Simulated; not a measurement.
Crystal: InTe.

```xyz
2
Lattice="0.0000 3.0800 3.0800 3.0800 0.0000 3.0800 3.0800 3.0800 0.0000" Properties=species:S:1:pos:R:3 pbc="T T T"
Te    3.0800    3.0800    3.0800
In    0.0000    0.0000    0.0000
```

```yaml
Program: an electronic-structure code
Task: relaxation of cell and atoms
Functional: RPBE
Potentials_or_basis: built-in PAW
Cutoff: "420 eV (not typed: the program's choice for these potentials)"
k_mesh: 8 × 8 × 8
Occupations: fermi-dirac, width 0.05 eV
Spin: no spin polarisation
```

At the start: volume 29.22 Å³/atom.

Question: How do energy, volume and symmetry change on relaxing?

Answer: It ends after 5 steps and the volume is 32.47 Å³/atom (+11.1 %); space group Fm-3m (No. 225, to 0.05 Å).

Step by step:
| step | energy change (eV) | largest force (eV/Å) | volume (Å³) |
| --- | --- | --- | --- |
| 1 | 0.0000 | 0.0000 | 58.44 |
| 2 | -0.0792 | 0.0000 | 66.56 |
| 3 | -0.0834 | 0.0000 | 65.24 |
| 4 | -0.0836 | 0.0000 | 64.94 |
| 5 | -0.0850 | 0.0000 | 64.94 |

Final structure:
```xyz
2
Lattice="0.0000 3.1903 3.1903 3.1903 0.0000 3.1903 3.1903 3.1903 0.0000" Properties=species:S:1:pos:R:3 pbc="T T T"
Te    3.1903    3.1903    3.1903
In    0.0000    0.0000    0.0000
```

Caveat: the plane-wave basis is chosen anew once the cell has moved, so the energies of steps on either side of that aren't comparable; the volume moved by +11 % from the deposited cell, more than functionals usually miss; the PAW data sets come from PBE, with cores solved anew for the run's functional, which leaves a small shift of forces and pressure.

Timing: the RPBE cell relaxation behind this (2 atoms in its input) took 5.1 s (wall time) on 2 threads of Arm Neoverse V1, with a peak memory of 0.37 GiB. The command was `dft run input.yaml --threads 2 --pin off --max-ram 5120MiB --backend cpu --events-out ev --progress --plain --runs-dir out`. The host was shared with other jobs. The program was a development build.
